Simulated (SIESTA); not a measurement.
Crystal: NiI2.

```
I Ni
1.0
     1.94600    1.12352    6.54467
    -1.94600    1.12352    6.54467
     0.00000   -2.24705    6.54467
I Ni
2 1
Direct
  0.75000 0.75000 0.75000
  0.25000 0.25000 0.25000
  0.00000 0.00000 0.00000
```

- Program: SIESTA 5.4.2
- Task: single point
- Functional: PBE
- Potentials or basis: PseudoDojo 0.4 standard (PBE files)
- Basis: DZP (energy shift 0.003 Ry; two zetas on semicore shells)
- Grid cutoff: 800 Ry
- Energy shift: 0.003 Ry
- k mesh: 8 × 8 × 8
- Occupations: fermi-dirac, width 0.05 eV
- Spin: collinear spin, ferromagnetic start
- Starting moments: [0.0, 0.0, 1.0] μB

On this cell: pressure 0.0 GPa; largest force 0.744 eV/Å; net moment 1.97 μB per cell; site moments I +0.35; Ni +1.27 μB; band gap on the k mesh 0.02 eV, indirect (least direct gap 0.42 eV).

The same run follows on a disturbed copy (atoms moved at random, drawn with an rms of 0.05 Å):

```
I Ni
1.0
     1.94600    1.12352    6.54467
    -1.94600    1.12352    6.54467
     0.00000   -2.24705    6.54467
I Ni
2 1
Direct
  0.75452 0.75215 0.73586
  0.24329 0.25669 0.24939
  0.99030 0.01025 0.99722
```

**Question.** What does the disturbed cell give?

**Answer.** The energy moves by -8.9 meV/atom; pressure 0.4 GPa; largest force 0.620 eV/Å; net moment 1.98 μB per cell; site moments I +0.35, +0.36; Ni +1.27 μB; band gap on the k mesh none (metal or under the smearing width).

Forces in eV/Å, atoms in the order of the input:
```
I   -0.079 -0.065 -0.558
I   -0.013  0.017  0.620
Ni   0.092  0.048 -0.063
```

Stress tensor (GPa, compression positive):
```
 1.06 -0.05 -0.16
-0.05  1.18 -0.20
-0.16 -0.20 -1.14
```

Caveats: short orbitals over semicore shells can move pressures by several GPa; the basis of atomic orbitals isn't converged, which shifts pressures, moduli and gaps; spin-orbit coupling is left out, which moves the levels of the heavy elements (some runs); semilocal functionals often make such compounds metallic where correlation or magnetic order opens a gap, which also shifts bond lengths (some runs).

Of two timed runs behind this (PBE single point; inputs of 3 atoms), the shorter took 3.7 min of wall time and the longer 4.2 min, on one thread of Arm Neoverse V2. Launch command: `siesta NiI2.fdf > NiI2.out 2>&1`. The hosts were shared with other jobs.
